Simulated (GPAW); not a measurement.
# TiAs (P6_3/mmc) in GPAW: settings compared

Aim: see how the results for TiAs move with the level of theory and the settings. Levels: PBEsol, LDA. Tasks: band structure.

All numbers are computed with GPAW 26.7.0; they aren't measurements. Logs are shortened: lines on timing, memory, paths and dates and some standing lists are left out, and cuts for length are marked. The log counts tension as positive stress, the text compression.

## (1) The structure

Symmetry: P6_3/mmc, No. 194, hexagonal system. The conventional cell has a = 3.680 Å, b = 3.680 Å, c = 6.024 Å, α = 90.00°, β = 90.00°, γ = 120.00°. As (site symmetry -6m2) has 6 Ti at 2.60 Å as nearest neighbours. Ti (site symmetry -3m) has 6 As at 2.60 Å as nearest neighbours.

The cell is a database's computed one.

## (2) Band structure, PBEsol

run.py

```python
from ase import Atoms
from ase.dft.bandgap import bandgap
from ase.io import write
from ase.units import GPa
from gpaw import GPAW, PW, setup_paths

setup_paths.insert(0, '.')

atoms = Atoms(['As', 'As', 'Ti', 'Ti'],
              cell=[[3.6801875022, 0.0, 0.0],
                    [-1.8400937511, 3.1871358676, 0.0],
                    [0.0, 0.0, 6.02366704]],
              scaled_positions=[[0.3333333333, 0.6666666667, 0.25],
                                [0.6666666667, 0.3333333333, 0.75],
                                [0.0, 0.0, 0.0],
                                [0.0, 0.0, 0.5]],
              pbc=True)

calc = GPAW(mode=PW(600),
            xc='PBEsol',
            kpts={'size': (7, 7, 4), 'gamma': True},
            occupations={'name': 'fermi-dirac', 'width': 0.05},
            nbands=33,
            convergence={'density': 1e-05, 'energy': 1e-05},
            maxiter=150,
            txt='gpaw.txt')
atoms.calc = calc
energy = atoms.get_potential_energy()
forces = atoms.get_forces()
stress = atoms.get_stress()
calc.write('gs.gpw')
write('result.traj', atoms)
print(f'Energy: {energy:.6f} eV')
print('Forces (eV/A):')
print(forces.round(4))
print('Stress (GPa):', (stress / GPa).round(3))
print('Fermi level:', round(calc.get_fermi_level(), 4), 'eV')
print(f'Gap: {bandgap(calc)[0]:.4f} eV, direct: {bandgap(calc, direct=True)[0]:.4f} eV')

path = atoms.cell.bandpath('GMKGALHA,LM,KH', npoints=60, eps=1e-4)
bs_calc = calc.fixed_density(kpts=path, symmetry='off', nbands=50,
                             convergence={'bands': 'CBM+6.0', 'eigenstates': 1e-6}, txt='bands.txt')
bs = bs_calc.band_structure()
bs.write('bs.json')
print(f'Gap on the path: {bandgap(bs_calc)[0]:.4f} eV')
```

Potentials or basis: PAW data sets generated in the run's folder for this functional, pw.

Started as:

```
gpaw-setup -f PBEsol As Ti
OMP_NUM_THREADS=1 python run.py
```

gpaw.txt:

```text
__  _  _
 | _ |_)|_||  |
 |__||  | ||/\| - 26.7.0

Input parameters:
  mode=PW(ecut=600.0),
  convergence={'density': 1e-05, 'energy': 1e-05},
  kpts=MonkhorstPack(size=(7, 7, 4), gamma=True),
  maxiter=150,
  nbands=33,
  occupations=Occupations(name='fermi-dirac', width=0.05),
  xc=XC(name='PBEsol')

Diagonalizing LCAO Hamiltonian
Converting LCAO to pw mode

            As

       Tis

       Ti

Atoms  # Å, Bohr magnetons
|   | symbol |         x |        y |        z |    initial magnetic moments |
|---|--------|-----------|----------|----------|-----------------------------|
| 0 |     As | -0.000000 | 2.124757 | 1.505917 | ( 0.0000,  0.0000,  0.0000) |
| 1 |     As |  1.840094 | 1.062379 | 4.517750 | ( 0.0000,  0.0000,  0.0000) |
| 2 |     Ti |  0.000000 | 0.000000 | 0.000000 | ( 0.0000,  0.0000,  0.0000) |
| 3 |     Ti |  0.000000 | 0.000000 | 3.011834 | ( 0.0000,  0.0000,  0.0000) |

Unit cell  # Å
| periodic |         x |        y |        z |  lengths |     angles |
|----------|-----------|----------|----------|----------|------------|
|      yes |  3.680188 | 0.000000 | 0.000000 | 3.680188 |  90.000000 |
|      yes | -1.840094 | 3.187136 | 0.000000 | 3.680188 |  90.000000 |
|      yes |  0.000000 | 0.000000 | 6.023667 | 6.023667 | 120.000000 |

Number of symmetries: 12
Symmetry operations  # r_c * U_cc + t_c -> r_c
|    | kind |            matrix            |
|----|------|------------------------------|
|  0 |  σ   |  1, 1, 0,  0,-1, 0,  0, 0, 1 |
|  1 |  S6  |  1, 1, 0, -1, 0, 0,  0, 0,-1 |
|  2 |  E   |  1, 0, 0,  0, 1, 0,  0, 0, 1 |
|  3 |  C2  |  1, 0, 0, -1,-1, 0,  0, 0,-1 |
|  4 |  C2  |  0, 1, 0,  1, 0, 0,  0, 0,-1 |
|  5 |  C3  |  0, 1, 0, -1,-1, 0,  0, 0, 1 |
|  6 |  S6  |  0,-1, 0,  1, 1, 0,  0, 0,-1 |
|  7 |  σ   |  0,-1, 0, -1, 0, 0,  0, 0, 1 |
|  8 |  σ   | -1, 0, 0,  1, 1, 0,  0, 0, 1 |
|  9 |  i   | -1, 0, 0,  0,-1, 0,  0, 0,-1 |
| 10 |  C3  | -1,-1, 0,  1, 0, 0,  0, 0, 1 |
| 11 |  C2  | -1,-1, 0,  0, 1, 0,  0, 0,-1 |

BZ-sampling:
  Number of BZ points: 196
  Number of IBZ points: 28

  Monkhorst-Pack size: [7, 7, 4]
  Monkhorst-Pack shift: [0.0, 0.0, 0.125]

K-points  # in reciprocal-cell coordinates
|     |                                coordinates |     weight |
|-----|--------------------------------------------|------------|
|   0 | (  0.00000000,   0.00000000,   0.00000000) | 0.00510204 |
|   1 | (  0.00000000,   0.00000000,   0.25000000) | 0.01020408 |
|   2 | (  0.00000000,   0.00000000,   0.50000000) | 0.00510204 |
|   3 | (  0.14285714,   0.00000000,  -0.25000000) | 0.03061224 |
|   4 | (  0.14285714,   0.00000000,   0.00000000) | 0.03061224 |
|   5 | (  0.14285714,   0.00000000,   0.25000000) | 0.03061224 |
|   6 | (  0.14285714,   0.00000000,   0.50000000) | 0.03061224 |
|   7 | (  0.28571429,  -0.14285714,   0.00000000) | 0.03061224 |
|   8 | (  0.28571429,  -0.14285714,   0.25000000) | 0.06122449 |
|   9 | (  0.28571429,  -0.14285714,   0.50000000) | 0.03061224 |
| ... |                                            |            |
|  27 | (  0.42857143,   0.42857143,   0.50000000) | 0.03061224 |

Plane wave coefficients: 2394
Cutoff: 600.0 eV

Spin-components: 1 (collinear spins)
Bands:           33
Projectors:      22
Spin-degeneracy: 2
Datatype:        complex128

Parallelization:
  kpt:    1
  domain: 1
  band:   1

Density:
  Valence electrons: 34.0
  Components: 1
  Grid points: [21 21 35]
  Charge: 0.0  # |e|

Potential:
  Grid points: [21 21 35]

species:
  As:
    name:    Arsenic
    Z:       33.0
    valence: 5
    core:    28
    charge:  0.0  # [|e|]
    compensation charges:
      type: gauss
      rc: 0.33  # [Å]
      lmax: 2
    cutoffs:
      filter: 1.87  # [Å]
      core: 2.96  # [Å]
    projectors
    | kind |    occ | energy [eV] | rcut [Å] |
    |------|--------|-------------|----------|
    |   4s |  2.000 |     -14.495 |    1.058 |
    |   4p |  3.000 |      -5.197 |    1.058 |
    |    s |        |      12.716 |    1.058 |
    |    p |        |      22.014 |    1.058 |
    |    d |        |       0.000 |    1.058 |

    Using partial waves for As as LCAO basis

  Ti:
    name:    Titanium
    Z:       22.0
    valence: 12
    core:    10
    charge:  0.0  # [|e|]
    compensation charges:
      type: gauss
      rc: 0.38  # [Å]
      lmax: 2
    cutoffs:
      filter: 2.23  # [Å]
      core: 1.02  # [Å]
    projectors
    | kind |    occ | energy [eV] | rcut [Å] |
    |------|--------|-------------|----------|
    |   3s |  2.000 |     -62.441 |    1.270 |
    |   4s |  2.000 |      -4.477 |    1.270 |
    |   3p |  6.000 |     -38.776 |    1.058 |
    |   4p |  0.000 |      -1.449 |    1.058 |
    |   3d |  2.000 |      -4.275 |    1.058 |
    |    d |        |      22.937 |    1.058 |

    Using partial waves for Ti as LCAO basis

Reference energy: -169314.381454  # eV

eigensolver:
  PPCG
  Converge bands: occupied
  niter=2

density mixing:
  MSR1-Mixer
  Pratt-step length: 0.05
  Maximum mixing coefficient: 0.75
  Old densities: 10
  SVD Regularization: 0.005
  Good broyden scale: 1.0
  Trust region scale: 1.0
  Backstep threshold: 4.0
  History deletion threshold: 6.0
  Fourier metric: weight=20.0, sigma=0.015

occupation numbers:
  Fermi-Dirac:
    width: 0.0500  # eV

poisson solver:
  ecut: 4800.0  # eV

xc functional:
  name: PBEsol with 2 nearest neighbor stencil

convergence criteria:
- Maximum integral of absolute [dens]ity change: 1e-05 electrons / valence electron
- Maximum [total energy] change in last 3 cyles: 1e-05 eV / valence electron
- Maximum integral of absolute [eigenst]ate change: 4e-08 eV^2 / valence electron
maximum number of iterations: 150

SCF iterations
|iter     | |      energy | eigst |  dens |
|---------|-|-------------|-------|-------|
|iter:   1| |  -28.837047 | +0.22 |       |
|iter:   2| |  -28.716801 | -2.47 | -1.19 |
|iter:   3| |  -28.388594 | -1.76 | -1.24 |
|iter:   4| |  -28.406381 | -2.94 | -1.68 |
|iter:   5| |  -28.457705 | -3.01 | -1.82 |
|iter:   6| |  -28.382953 | -3.32 | -1.64 |
|iter:   7| |  -28.383103 | -4.32 | -2.45 |
|iter:   8| |  -28.383144c| -5.24 | -3.12 |
|iter:   9| |  -28.383141c| -6.63 | -3.76 |
|iter:  10| |  -28.383142c| -8.00c| -4.48 |
|iter:  11| |  -28.383142c| -8.44c| -4.93 |
|iter:  12| |  -28.383142c| -9.03c| -5.55c|

Converged in 12 steps
Energy contributions relative to reference atoms: (reference = -169314.381454)

Energy contributions:
  Kinetic:          36.576950
  Coulomb:         -35.356539
  Zero:             -0.039089
  External:          0.000000
  Xc:              -29.553847
  Entropy:          -0.021235
  Spinorbit:         0.000000
  ----------------------------
  Free energy:     -28.393759
  Extrapolated:    -28.383142

dipole moment: (-11.728445, -20.314262, -19.196920)  # |e|*Ang

Fermi level: 8.502
Eigenvalues  # (at kpt = [0.000, 0.000, 0.000])
| band index |      eig [eV] | occ [0-2] |
|------------|---------------|-----------|
|          0 |       -48.588 |     2.000 |
|        ... |               |           |
|         10 |         2.534 |     2.000 |
|         11 |         5.653 |     2.000 |
|         12 |         5.653 |     2.000 |
|         13 |         7.161 |     2.000 |
|         14 |         8.298 |     1.967 |
|         15 |         8.298 |     1.967 |
|         16 |         8.453 |     1.447 |
|         17 |         8.453 |     1.447 |
|         18 |         9.311 |     0.000 |
|         19 |         9.352 |     0.000 |
|         20 |         9.352 |     0.000 |
|         21 |        10.040 |     0.000 |
|         22 |        10.040 |     0.000 |
|         23 |        11.625 |     0.000 |
|         24 |        12.742 |     0.000 |
|         25 |        13.832 |     0.000 |
|        ... |               |           |
|         32 |        20.821 |     0.000 |

No gap
No difference between direct/indirect transitions

Forces  # eV/Ang
|        x |        y |        z |
|----------|----------|----------|
| -0.00000 | -0.00000 |  0.00001 |  # As   0
|  0.00000 |  0.00000 | -0.00001 |  # As   1
|  0.00000 |  0.00000 |  0.00000 |  # Ti   2
| -0.00000 |  0.00000 |  0.00000 |  # Ti   3

Stress tensor  # eV/Ang^3
|        x |        y |        z |
|----------|----------|----------|
| 0.027330 | 0.000000 | 0.000000 |
| 0.000000 | 0.027330 | 0.000000 |
| 0.000000 | 0.000000 | 0.012028 |

# Writing to gs.gpw (mode='')
```

It took 98 s on 1 thread of Arm Neoverse V2, shared host; peak memory 0.38 GiB.

What came out:

```yaml
Free_energy: -28.3938 eV
Pressure: -3.6 GPa
Band_gap_along_the_path: none (metal or under the smearing width)
```

Levels at the corners of the path, in eV from the Fermi level:
```tsv
point	band 15	band 16	band 17	band 18	band 19	band 20
Γ	-0.20	-0.20	-0.05	-0.05	0.81	0.85
M	-2.89	-1.52	-1.41	0.59	1.07	1.09
K	-3.10	-2.28	0.30	0.90	0.90	1.02
Γ	-0.20	-0.20	-0.05	-0.05	0.81	0.85
A	-1.97	-1.97	0.40	0.40	0.40	0.40
L	-2.29	-2.29	-0.31	-0.31	1.24	1.24
H	-2.65	-2.65	0.25	0.25	0.97	0.97
A	-1.97	-1.97	0.40	0.40	0.40	0.40
L	-2.29	-2.29	-0.31	-0.31	1.24	1.24
M	-2.89	-1.52	-1.41	0.59	1.07	1.09
K	-3.10	-2.28	0.30	0.90	0.90	1.02
H	-2.65	-2.65	0.25	0.25	0.97	0.97
```

## (3) Band structure, LDA

Changes to run.py since step 2:

```diff
@@ -4,5 +4,3 @@
 from ase.units import GPa
-from gpaw import GPAW, PW, setup_paths
-
-setup_paths.insert(0, '.')
+from gpaw import GPAW, PW
 
@@ -19,3 +17,3 @@
 calc = GPAW(mode=PW(600),
-            xc='PBEsol',
+            xc='LDA',
             kpts={'size': (7, 7, 4), 'gamma': True},
```

Potentials or basis: the program's PAW data sets (release 1.2.1) made for this functional, pw.

Started as:

```
OMP_NUM_THREADS=1 python run.py
```

Wall time 96 s (1 thread of Arm Neoverse V2, shared host); peak memory 0.38 GiB.

It converged, with:

```yaml
Free_energy: -29.6265 eV
Pressure: -6.8 GPa
Band_gap_along_the_path: none (metal or under the smearing width)
```

Stress tensor (GPa, compression positive):
```
-7.42  0.00  0.00
 0.00 -7.42  0.00
 0.00  0.00 -5.57
```

Levels at the corners of the path, in eV from the Fermi level:
```tsv
point	band 14	band 15	band 16	band 17	band 18	band 19	band 20	band 21
Γ	-1.32	-0.21	-0.21	-0.05	-0.05	0.82	0.86	0.86
M	-2.95	-2.87	-1.50	-1.36	0.58	1.06	1.06	1.30
K	-3.06	-3.06	-2.22	0.30	0.88	0.88	1.00	1.00
Γ	-1.32	-0.21	-0.21	-0.05	-0.05	0.82	0.86	0.86
A	-1.96	-1.96	-1.96	0.39	0.39	0.39	0.39	1.04
L	-2.52	-2.27	-2.27	-0.29	-0.29	1.21	1.21	1.56
H	-3.76	-2.63	-2.63	0.24	0.24	0.96	0.96	1.82
A	-1.96	-1.96	-1.96	0.39	0.39	0.39	0.39	1.04
L	-2.52	-2.27	-2.27	-0.29	-0.29	1.21	1.21	1.56
M	-2.95	-2.87	-1.50	-1.36	0.58	1.06	1.06	1.30
K	-3.06	-3.06	-2.22	0.30	0.88	0.88	1.00	1.00
H	-3.76	-2.63	-2.63	0.24	0.24	0.96	0.96	1.82
```
